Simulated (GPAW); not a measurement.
# TiO2 (P4_2/mnm) in GPAW: notebook

The runs below take TiO2 through single point, relaxation of cell and atoms, with PBE, revPBE+D3.

All numbers are computed with GPAW 26.7.0; they aren't measurements. Logs are shortened: lines on timing, memory, paths and dates and some standing lists are left out, and cuts for length are marked. The log counts tension as positive stress, the text compression.

## (1) The crystal as given

Symmetry: P4_2/mnm, No. 136, tetragonal system. Conventional cell: a = 4.600 Å, b = 4.600 Å, c = 2.959 Å, α = 90.00°, β = 90.00°, γ = 90.00°. Around Ti (site symmetry mmm) lie 6 O at 1.95 to 1.98 Å. Around O (site symmetry m2m) lie 3 Ti at 1.95 to 1.98 Å.

The cell is a database's computed one.

## (2) Single point, PBE

Input file run.py:

```python
from ase.dft.bandgap import bandgap
from ase.io import write
from ase.spacegroup import crystal
from ase.units import GPa
from gpaw import GPAW, PW

# Ti 2b
# O 4g
atoms = crystal(['Ti', 'O'],
                basis=[[0.0, 0.0, 0.5],
                       [0.30432132, 0.30432132, 0.5]],
                spacegroup=136, setting=1,  # P4_2/mnm
                cellpar=[4.59983732, 4.59983732, 2.95921356, 90.0, 90.0, 90.0],
                primitive_cell=True)

calc = GPAW(mode=PW(700),
            xc='PBE',
            kpts={'size': (4, 4, 6), 'gamma': True},
            occupations={'name': 'fermi-dirac', 'width': 0.05},
            nbands=43,
            convergence={'density': 1e-05, 'energy': 1e-05},
            maxiter=50,
            txt='gpaw.txt')
atoms.calc = calc
energy = atoms.get_potential_energy()
forces = atoms.get_forces()
stress = atoms.get_stress()
calc.write('gs.gpw')
write('result.traj', atoms)
print(f'Energy: {energy:.6f} eV')
print('Forces (eV/A):')
print(forces.round(4))
print('Stress (GPa):', (stress / GPa).round(3))
print('Fermi level:', round(calc.get_fermi_level(), 4), 'eV')
print(f'Gap: {bandgap(calc)[0]:.4f} eV, direct: {bandgap(calc, direct=True)[0]:.4f} eV')
```

Potentials or basis: GPAW PAW data sets (gpaw-data 1.2.1), pw.

Command:

```sh
OMP_NUM_THREADS=1 python run.py
```

gpaw.txt:

```text
__  _  _
 | _ |_)|_||  |
 |__||  | ||/\| - 26.7.0

Input parameters:
  mode=PW(ecut=700.0),
  convergence={'density': 1e-05, 'energy': 1e-05},
  kpts=MonkhorstPack(size=(4, 4, 6), gamma=True),
  maxiter=50,
  nbands=43,
  occupations=Occupations(name='fermi-dirac', width=0.05),
  xc=XC(name='PBE')

Diagonalizing LCAO Hamiltonian
Converting LCAO to pw mode
    .----------.
   /|          |
  / |          |
 *  |      O   |
 |  .O---------.
 Ti/  O Ti    /
 |/       O  /
 *----------*

Atoms  # Å, Bohr magnetons
|   | symbol |        x |        y |        z |    initial magnetic moments |
|---|--------|----------|----------|----------|-----------------------------|
| 0 |     Ti | 0.000000 | 0.000000 | 1.479607 | ( 0.0000,  0.0000,  0.0000) |
| 1 |     Ti | 2.299919 | 2.299919 | 0.000000 | ( 0.0000,  0.0000,  0.0000) |
| 2 |      O | 1.399829 | 1.399829 | 1.479607 | ( 0.0000,  0.0000,  0.0000) |
| 3 |      O | 3.200009 | 3.200009 | 1.479607 | ( 0.0000,  0.0000,  0.0000) |
| 4 |      O | 0.900090 | 3.699747 | 0.000000 | ( 0.0000,  0.0000,  0.0000) |
| 5 |      O | 3.699747 | 0.900090 | 0.000000 | ( 0.0000,  0.0000,  0.0000) |

Unit cell  # Å
| periodic |        x |        y |        z |  lengths |    angles |
|----------|----------|----------|----------|----------|-----------|
|      yes | 4.599837 | 0.000000 | 0.000000 | 4.599837 | 90.000000 |
|      yes | 0.000000 | 4.599837 | 0.000000 | 4.599837 | 90.000000 |
|      yes | 0.000000 | 0.000000 | 2.959214 | 2.959214 | 90.000000 |

Number of symmetries: 8
Symmetry operations  # r_c * U_cc + t_c -> r_c
|   | kind |            matrix            |
|---|------|------------------------------|
| 0 |  E   |  1, 0, 0,  0, 1, 0,  0, 0, 1 |
| 1 |  σ   |  1, 0, 0,  0, 1, 0,  0, 0,-1 |
| 2 |  σ   |  0, 1, 0,  1, 0, 0,  0, 0, 1 |
| 3 |  C2  |  0, 1, 0,  1, 0, 0,  0, 0,-1 |
| 4 |  σ   |  0,-1, 0, -1, 0, 0,  0, 0, 1 |
| 5 |  C2  |  0,-1, 0, -1, 0, 0,  0, 0,-1 |
| 6 |  C2  | -1, 0, 0,  0,-1, 0,  0, 0, 1 |
| 7 |  i   | -1, 0, 0,  0,-1, 0,  0, 0,-1 |

BZ-sampling:
  Number of BZ points: 96
  Number of IBZ points: 28

  Monkhorst-Pack size: [4, 4, 6]
  Monkhorst-Pack shift: [0.125, 0.125, 0.08333333333333333]

K-points  # in reciprocal-cell coordinates
|     |                                coordinates |     weight |
|-----|--------------------------------------------|------------|
|   0 | (  0.00000000,   0.00000000,   0.00000000) | 0.01041667 |
|   1 | (  0.00000000,   0.00000000,   0.16666667) | 0.02083333 |
|   2 | (  0.00000000,   0.00000000,   0.33333333) | 0.02083333 |
|   3 | (  0.00000000,   0.00000000,   0.50000000) | 0.01041667 |
|   4 | (  0.25000000,  -0.25000000,   0.00000000) | 0.02083333 |
|   5 | (  0.25000000,  -0.25000000,   0.16666667) | 0.04166667 |
|   6 | (  0.25000000,  -0.25000000,   0.33333333) | 0.04166667 |
|   7 | (  0.25000000,  -0.25000000,   0.50000000) | 0.02083333 |
|   8 | (  0.25000000,   0.00000000,   0.00000000) | 0.04166667 |
|   9 | (  0.25000000,   0.00000000,   0.16666667) | 0.08333333 |
| ... |                                            |            |
|  27 | (  0.50000000,   0.50000000,   0.50000000) | 0.01041667 |

Plane wave coefficients: 2656
Cutoff: 700.0 eV

Spin-components: 1 (collinear spins)
Bands:           43
Projectors:      32
Spin-degeneracy: 2
Datatype:        complex128

Parallelization:
  kpt:    1
  domain: 1
  band:   1

Density:
  Valence electrons: 48.0
  Components: 1
  Grid points: [30 30 20]
  Charge: 0.0  # |e|

Potential:
  Grid points: [30 30 20]

species:
  Ti:
    name:    Titanium
    Z:       22.0
    valence: 12
    core:    10
    charge:  0.0  # [|e|]
    compensation charges:
      type: gauss
      rc: 0.38  # [Å]
      lmax: 2
    cutoffs:
      filter: 2.23  # [Å]
      core: 1.02  # [Å]
    projectors
    | kind |    occ | energy [eV] | rcut [Å] |
    |------|--------|-------------|----------|
    |   3s |  2.000 |     -62.623 |    1.270 |
    |   4s |  2.000 |      -4.466 |    1.270 |
    |   3p |  6.000 |     -38.862 |    1.058 |
    |   4p |  0.000 |      -1.466 |    1.058 |
    |   3d |  2.000 |      -4.258 |    1.058 |
    |    d |        |      22.953 |    1.058 |

    Using partial waves for Ti as LCAO basis

  O:
    name:    Oxygen
    Z:       8.0
    valence: 6
    core:    2
    charge:  0.0  # [|e|]
    compensation charges:
      type: gauss
      rc: 0.21  # [Å]
      lmax: 2
    cutoffs:
      filter: 1.17  # [Å]
      core: 0.83  # [Å]
    projectors
    | kind |    occ | energy [eV] | rcut [Å] |
    |------|--------|-------------|----------|
    |   2s |  2.000 |     -23.961 |    0.688 |
    |   2p |  4.000 |      -9.029 |    0.598 |
    |    s |        |       3.251 |    0.688 |
    |    p |        |      18.182 |    0.598 |
    |    d |        |       0.000 |    0.619 |

    Using partial waves for O as LCAO basis

Reference energy: -54611.437768  # eV

eigensolver:
  PPCG
  Converge bands: occupied
  niter=2

density mixing:
  MSR1-Mixer
  Pratt-step length: 0.05
  Maximum mixing coefficient: 0.75
  Old densities: 10
  SVD Regularization: 0.005
  Good broyden scale: 1.0
  Trust region scale: 1.0
  Backstep threshold: 4.0
  History deletion threshold: 6.0
  Fourier metric: weight=20.0, sigma=0.015

occupation numbers:
  Fermi-Dirac:
    width: 0.0500  # eV

poisson solver:
  ecut: 5600.0  # eV

xc functional:
  name: PBE with 2 nearest neighbor stencil

convergence criteria:
- Maximum integral of absolute [dens]ity change: 1e-05 electrons / valence electron
- Maximum [total energy] change in last 3 cyles: 1e-05 eV / valence electron
- Maximum integral of absolute [eigenst]ate change: 4e-08 eV^2 / valence electron
maximum number of iterations: 50

SCF iterations
|iter     | |      energy | eigst |  dens |
|---------|-|-------------|-------|-------|
|iter:   1| |  -61.420412 | -0.09 |       |
|iter:   2| |  -58.379071 | -1.86 | -0.78 |
|iter:   3| |  -52.780135 | -0.63 | -0.85 |
|iter:   4| |  -52.222306 | -1.79 | -1.29 |
|iter:   5| |  -52.186276 | -2.52 | -1.56 |
|iter:   6| |  -52.176143 | -3.46 | -1.96 |
|iter:   7| |  -52.176041 | -4.65 | -2.90 |
|iter:   8| |  -52.176073c| -5.69 | -3.41 |
|iter:   9| |  -52.176061c| -6.56 | -3.76 |
|iter:  10| |  -52.176062c| -7.27 | -4.11 |
|iter:  11| |  -52.176061c| -7.84c| -4.43 |
|iter:  12| |  -52.176061c| -8.34c| -4.95 |
|iter:  13| |  -52.176061c| -8.57c| -5.32c|

Converged in 13 steps
Energy contributions relative to reference atoms: (reference = -54611.437768)

Energy contributions:
  Kinetic:          58.904972
  Coulomb:         -68.528395
  Zero:              1.233850
  External:          0.000000
  Xc:              -43.786488
  Entropy:          -0.000000
  Spinorbit:         0.000000
  ----------------------------
  Free energy:     -52.176061
  Extrapolated:    -52.176061

dipole moment: (-14.838974, -14.838974, -26.143213)  # |e|*Ang

Fermi level: 6.513
Eigenvalues  # (at kpt = [0.000, 0.000, 0.000])
| band index |      eig [eV] | occ [0-2] |
|------------|---------------|-----------|
|          0 |       -51.266 |     2.000 |
|        ... |               |           |
|         16 |         1.815 |     2.000 |
|         17 |         3.059 |     2.000 |
|         18 |         3.059 |     2.000 |
|         19 |         3.629 |     2.000 |
|         20 |         4.906 |     2.000 |
|         21 |         5.158 |     2.000 |
[... 8 lines left out ...]
|         30 |        10.186 |     0.000 |
|         31 |        12.205 |     0.000 |
|        ... |               |           |
|         42 |        25.042 |     0.000 |

Gap: 1.873 eV
Transition (v -> c):
  (s=0, k=0, n=23, [0.00, 0.00, 0.00]) -> (s=0, k=0, n=24, [0.00, 0.00, 0.00])
No difference between direct/indirect transitions

Forces  # eV/Ang
|        x |        y |       z |
|----------|----------|---------|
|  0.00000 |  0.00000 | 0.00000 |  # Ti   0
|  0.00000 | -0.00000 | 0.00000 |  # Ti   1
| -0.02167 | -0.02167 | 0.00000 |  # O    2
|  0.02167 |  0.02167 | 0.00000 |  # O    3
|  0.02167 | -0.02167 | 0.00000 |  # O    4
| -0.02167 |  0.02167 | 0.00000 |  # O    5

Stress tensor  # eV/Ang^3
|         x |         y |         z |
|-----------|-----------|-----------|
| -0.025579 |  0.000000 |  0.000000 |
|  0.000000 | -0.025579 |  0.000000 |
|  0.000000 |  0.000000 | -0.024031 |

# Writing to gs.gpw (mode='')
```

It took 66 s on 1 thread of Arm Neoverse V2, shared host; peak memory 0.23 GiB.

Results:

| Item | Value |
| --- | --- |
| Free energy | -52.1761 eV |
| Pressure | 4.0 GPa |
| Largest force | 0.031 eV/Å |
| Band gap on the k mesh | 1.87 eV, direct |

Forces on the atoms (eV/Å):
```
Ti   0.000  0.000  0.000
Ti   0.000  0.000  0.000
O   -0.022 -0.022  0.000
O    0.022  0.022  0.000
O    0.022 -0.022  0.000
O   -0.022  0.022  0.000
```

Caveat: the k mesh is coarse; the cutoff is short for stress and forces, so pressures can be off by a GPa or more. A hybrid or GW would open this gap; PBE tends to underestimate it.

## (3) Relaxation of cell and atoms, revPBE+D3

Input file run.py:

```python
from ase.calculators.mixing import SumCalculator
from ase.filters import FrechetCellFilter
from ase.io import read, write
from ase.optimize import FIRE
from dftd3.ase import DFTD3
from gpaw import GPAW, PW

atoms = read('POSCAR')

calc = GPAW(mode=PW(800),
            xc='revPBE',
            kpts={'size': (4, 4, 6), 'gamma': True},
            occupations={'name': 'fermi-dirac', 'width': 0.05},
            nbands=43,
            convergence={'density': 1e-05, 'energy': 1e-05},
            maxiter=150,
            txt='gpaw.txt')
atoms.calc = SumCalculator([calc, DFTD3(method='revpbe', damping='d3zero')])
opt = FIRE(FrechetCellFilter(atoms), trajectory='relax.traj', logfile='-')
done = opt.run(fmax=0.05, steps=40)
calc.write('gs.gpw')
write('result.traj', atoms)
print('Converged:', done)
print('Cell:', atoms.cell.cellpar().round(4))
print('Volume:', round(atoms.get_volume(), 4))
print(atoms.get_scaled_positions().round(5))
```

Input file POSCAR:

```
TiO2
1.0
    4.5998373239      0.0000000000      0.0000000000
    0.0000000000      4.5998373239      0.0000000000
    0.0000000000      0.0000000000      2.9592135600
Ti O
2 4
Direct
    0.0000000000      0.0000000000      0.5000000000
    0.5000000000      0.5000000000      0.0000000000
    0.3043213200      0.3043213200      0.5000000000
    0.1956786800      0.8043213200      0.0000000000
    0.8043213200      0.1956786800      0.0000000000
    0.6956786800      0.6956786800      0.5000000000
```

Potentials or basis: the program's PAW data sets (release 1.2.1) made for this functional, pw.

Command:

```sh
OMP_NUM_THREADS=1 python run.py
```

Wall time 9.9 min (1 thread of Arm Neoverse V2, shared host); peak memory 0.44 GiB.

Results (log left out):

```yaml
Free_energy: -52.0940 eV
Relaxed_volume: 10.64 Å³/atom
Relaxed_cell: a = 4.635 Å, b = 4.635 Å, c = 2.972 Å, α = 90.00°, β = 90.00°, γ = 90.00°
Space_group_after_relaxing_to_0.05_Å: P4_2/mnm (No. 136)
Energy_gained_by_relaxing: 3.3 meV/atom
Ionic_steps: 15
Pressure_after_relaxing: -0.1 GPa
Largest_force_after_relaxing: 0.023 eV/Å
Band_gap_on_the_k_mesh: 1.86 eV, direct
Dispersion_energy_per_atom: -0.333 eV
```

Forces in eV/Å, atoms in the order of the input:
```
Ti   0.000  0.000  0.000
Ti   0.000  0.000  0.000
O   -0.016 -0.016  0.000
O    0.016 -0.016  0.000
O   -0.016  0.016  0.000
O    0.016  0.016  0.000
```

Stress tensor (GPa, compression positive):
```
 0.17  0.00  0.00
 0.00  0.17  0.00
 0.00  0.00 -0.62
```

The path:
```csv
step,energy change (eV),largest force (eV/Å),pressure (GPa),volume (Å³)
1,0.0000,0.0948,4.42,62.61
2,-0.0029,0.0677,4.02,62.70
3,-0.0075,0.0212,3.27,62.88
4,-0.0123,0.0312,2.27,63.12
5,-0.0158,0.0724,1.15,63.41
6,-0.0180,0.0864,0.07,63.71
7,-0.0189,0.0665,-0.82,63.99
8,-0.0189,0.0629,-0.79,63.98
9,-0.0190,0.0559,-0.75,63.98
10,-0.0191,0.0459,-0.68,63.96
11,-0.0193,0.0334,-0.59,63.95
12,-0.0195,0.0192,-0.48,63.93
13,-0.0196,0.0042,-0.36,63.91
14,-0.0196,0.0102,-0.23,63.88
15,-0.0196,0.0233,-0.10,63.85
```

Final structure:
```
CELL_PARAMETERS angstrom
4.63517 0.00000 0.00000
0.00000 4.63517 0.00000
0.00000 0.00000 2.97205
ATOMIC_POSITIONS crystal
Ti 0.00000 0.00000 0.50000
Ti 0.50000 0.50000 0.00000
O 0.30447 0.30447 0.50000
O 0.19553 0.80447 0.00000
O 0.80447 0.19553 0.00000
O 0.69553 0.69553 0.50000
```

Levels at points of the mesh, in eV from the valence-band top:
| k point | band 21 | band 22 | band 23 | band 24 | band 25 | band 26 | band 27 | band 28 |
| --- | --- | --- | --- | --- | --- | --- | --- | --- |
| (0.00, 0.00, 0.00) | -0.69 | -0.44 | -0.44 | 0.00 | 1.86 | 2.14 | 2.39 | 2.47 |
| (0.00, 0.00, 0.50) | -2.24 | -2.24 | -1.40 | -1.40 | 2.91 | 2.91 | 3.14 | 3.14 |
| (0.50, 0.00, 0.00) | -1.59 | -1.59 | -0.72 | -0.72 | 2.50 | 2.50 | 2.97 | 2.97 |
| (0.50, 0.00, 0.50) | -1.98 | -1.98 | -1.00 | -1.00 | 1.91 | 1.91 | 3.16 | 3.16 |
| (0.50, 0.50, 0.00) | -1.28 | -1.28 | -1.06 | -1.06 | 1.89 | 1.89 | 2.49 | 2.49 |
| (0.50, 0.50, 0.50) | -1.23 | -1.23 | -0.67 | -0.67 | 2.57 | 2.57 | 3.16 | 3.16 |

Caveat: the k mesh is coarse; the real-space grid changes only in steps as the cell moves.
